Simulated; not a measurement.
# Ti3Al: the cost of one run

Program: an electronic-structure code. Level of theory: DFT PBE, scalar-relativistic, plane waves, PAW. These are calculated values, not measurements.

1 further run of the same task is left out (it didn't finish).

**1. The system as given**

It takes space group P-6m2 (No. 187, hexagonal). Conventional cell: a = 2.928 Å, b = 2.928 Å, c = 9.226 Å, α = 90.00°, β = 90.00°, γ = 120.00°. Ti (site symmetry -6m2) has 12 Ti at 2.86 to 2.93 Å as nearest neighbours. Ti (site symmetry 3m) has 9 Ti at 2.86 to 2.93 Å and 3 Al at 2.86 Å as nearest neighbours. Al (site symmetry -6m2) is surrounded by 6 Ti at 2.86 Å and 6 Al at 2.93 Å.

Coordinates:

```cif
data_structure
_symmetry_space_group_name_H-M 'P 1'
_symmetry_Int_Tables_number 1
_cell_length_a 2.9275
_cell_length_b 2.9275
_cell_length_c 9.2264
_cell_angle_alpha 90.000
_cell_angle_beta 90.000
_cell_angle_gamma 120.000
_cell_volume 68.48
loop_
_atom_site_label
_atom_site_type_symbol
_atom_site_fract_x
_atom_site_fract_y
_atom_site_fract_z
_atom_site_occupancy
Ti1 Ti 0.66667 0.33333 0.00000 1
Ti2 Ti 0.33333 0.66667 0.75059 1
Ti3 Ti 0.33333 0.66667 0.24941 1
Al1 Al 0.66667 0.33333 0.50000 1
```

This is candidate A: structure listed in a database for this formula (P-6m2, No. 187).

(A quick probe on a coarse mesh, which set the mesh and smearing, is not shown.)

**3. Relaxing cell and atoms (candidate A)**

input.yaml

```yaml
crystal:
  lattice:
    - [2.9275422229, 0.0, 0.0]
    - [-1.4637711114, 2.5353259357, 0.0]
    - [0.0, 0.0, 9.226362]
  atoms:
    - { symbol: Ti, position: [0.66666667, 0.33333333, 0.0] }
    - { symbol: Ti, position: [0.33333333, 0.66666667, 0.750594] }
    - { symbol: Ti, position: [0.33333333, 0.66666667, 0.249406] }
    - { symbol: Al, position: [0.66666667, 0.33333333, 0.5] }
basis:
  ecutwfc: 420
kpoints:
  mp_grid: { grid: [18, 18, 6] }
hamiltonian:
  xc: pbe
scf:
  occupations: { method: gaussian, width: 0.1 }
output:
  forces: true
  stress: true
  eigenvalues: true
  write_density: true
  write_potential: true
  elf: true
  volumetric_format: npy
relax:
  adjacent_minimum: "off"
  f_tol: 0.01
  max_steps: 80
  cell: { stress_tol: 0.05 }
```

The run is started by

```bash
dft run input.yaml --threads 1 --pin off --max-ram 2560MiB --backend cpu --events-out ev --progress --plain --runs-dir out
```

**Question.** How long does this run take on 1 thread of Arm Neoverse V2, shared host, and how much memory does it need?

About 98 s, with a peak of 0.47 GiB.
